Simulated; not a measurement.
Runs of the program on ThSi2. Symmetry: I4_1/amd, No. 141, tetragonal system. The conventional cell has a = 4.126 Å, b = 4.126 Å, c = 14.346 Å, α = 90.00°, β = 90.00°, γ = 90.00°. Around Th (site symmetry -4m2) lie 12 Si at 3.15 to 3.16 Å. Around Si (site symmetry 2mm) lie 3 Si at 2.38 to 2.40 Å.

| task | level | U | cell | hubbard projectors | double counting | gap on the mesh (eV) | pressure (GPa) | largest force (eV/Å) |
| --- | --- | --- | --- | --- | --- | --- | --- | --- |
| single point | LDA+U | Th f U = 4 eV | as given | ortho-atomic (the default) | fll (the default) | none | -1.2 | 0.02 |
| single point | LDA+U | Th f U = 2 eV | as given | ortho-atomic (the default) | fll (the default) | none | -2.6 | 0.03 |
| single point | LDA+U | Th f U = 5 eV | as given | ortho-atomic (the default) | fll (the default) | none | -0.5 | 0.02 |
| relaxation of the atoms | PBE | - | atoms relaxed from: strained by -4 % | - | - | none | 6.1 | - |
| single point | LDA+U | Th f U = 8 eV | as given | ortho-atomic (the default) | fll (the default) | none | (a) | 0.03 |

Alike in all rows: potentials or basis built-in PAW; no spin polarisation; k mesh 7 × 7 × 7; cutoff (eV) 420; smearing fermi-dirac 0.05 eV.

Problem. Estimate the missing entries.

Solution. (a) 1.4.

Caveats: spin-orbit coupling is left out, which moves the levels of the heavy elements; the magnetic or orbital state may not be the lowest (some runs); U without spin polarisation on a metal has little footing (some runs); the PAW data sets come from PBE, with cores solved anew for the run's functional, which leaves a small shift of forces and pressure (some runs); the U is typed as a test and isn't derived for this compound (some runs); the thresholds are loose for stress (some runs).

A k mesh can miss the band edges, and the runs leave out spin-orbit coupling on Th.

A gap of «none» marks a metal or a gap under the smearing width.

Wall-clock times with 6 atoms in the input: LDA+U single point (4 runs), 6 to 7.7 s each; PBE relaxation, 24 s. They ran on 2 threads of Arm Neoverse V2. Launch command: `dft run input.yaml --threads 2 --pin off --max-ram 5632MiB --backend cpu --events-out ev --progress --plain --runs-dir out`. The times give a sense of scale, and aren't a controlled comparison. The hosts were shared with other jobs. The program was a development build.
